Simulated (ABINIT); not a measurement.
TiS3:

```
CELL_PARAMETERS angstrom
4.94760 0.00000 0.00000
0.00000 3.37870 0.00000
-1.15954 0.00000 8.67071
ATOMIC_POSITIONS crystal
Ti 0.71280 0.75000 0.84900
Ti 0.28720 0.25000 0.15100
S 0.11170 0.75000 0.32700
S 0.88830 0.25000 0.67300
S 0.23990 0.75000 0.94860
S 0.76010 0.25000 0.05140
S 0.53860 0.75000 0.32360
S 0.46140 0.25000 0.67640
```

Program: ABINIT 10.8.3 (patched build). Alike in all runs: task single point; no spin polarisation; cell as given; cutoff (eV) 544; smearing fermi-dirac 0.05 eV.

Order these runs on this cell by their pressure, lowest first.
A. level LDA; potentials or basis JTH PAW LDA v2.0; k mesh 4 × 5 × 2
B. level PBEsol; potentials or basis JTH PAW PBE v2.0; k mesh 4 × 5 × 2
C. level PBE; potentials or basis JTH PAW PBE v2.0; k mesh 5 × 6 × 2

A (-5.1 GPa), B (-2.6 GPa), C (1.4 GPa).

Caveats: this functional lacks dispersion, which binds the layers, so the pressure and a relaxed spacing across them are unreliable (some runs); the PAW data sets were made with another functional, which shifts forces and pressure a little (some runs).

Wall-clock times with 8 atoms in the input: LDA single point, 96 s; PBEsol single point, 2 min; PBE single point, 2.5 min. They ran on one thread of Intel Xeon 6975P-C (Granite Rapids). Launch command: `abinit run.abi > log 2>&1`. Each time covers all that its run computed. The hosts were shared, so the times are rough.
